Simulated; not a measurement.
Runs of the program on VClO. Symmetry: Pmmn, No. 59, orthorhombic system. Conventional cell: a = 3.300 Å, b = 3.780 Å, c = 7.910 Å, α = 90.00°, β = 90.00°, γ = 90.00°. V (site symmetry mm2) is surrounded by 4 O at 1.97 to 2.08 Å. Around Cl (site symmetry mm2) lie 2 V at 2.36 Å. O (site symmetry mm2) has 4 V at 1.97 to 2.08 Å as nearest neighbours.

| spin | fixed moment (μB) | pressure (GPa) | moment (μB) | largest force (eV/Å) |
| --- | --- | --- | --- | --- |
| collinear, ferromagnetic start | 8.0 | 10.6 | 8.00 | 0.81 |
| collinear, ferromagnetic start | 1.0 | -4.6 | 1.00 | (b) |
| collinear, ferromagnetic start | 5.0 | (a) | 5.00 | 0.67 |
| collinear, ferromagnetic start | 4.0 | -2.8 | 4.00 | 0.33 |
| collinear, ferromagnetic start | 2.0 | -4.4 | 2.00 | 0.51 |
| collinear, ferromagnetic start | 6.0 | 3.6 | 6.00 | 0.46 |
| collinear, program default start | 0.0 | -6.5 | 0.00 | 0.70 |

Alike in all rows: task single point; level PBEsol; potentials or basis built-in PAW; cell as given; k mesh 7 × 6 × 3; cutoff (eV) 420; smearing fermi-dirac 0.05 eV.

Task: Estimate the missing entries.

Result: (a) 0.2; (b) 0.72.

Caveats: the total moment is fixed, so each spin has its own Fermi level; the PAW data sets come from PBE, with cores solved anew for the run's functional, which leaves a small shift of forces and pressure; the thresholds are loose for stress.

Time and hardware: 7 timed runs behind this (PBEsol single point; inputs of 6 atoms) took 6.1 to 19 s of wall time each (median 13 s), on 2 threads of Arm Neoverse V1. Launch command: `dft run input.yaml --threads 2 --pin off --max-ram 5632MiB --backend cpu --events-out ev --progress --plain --runs-dir out`. The hosts were shared, and the program was a development build.
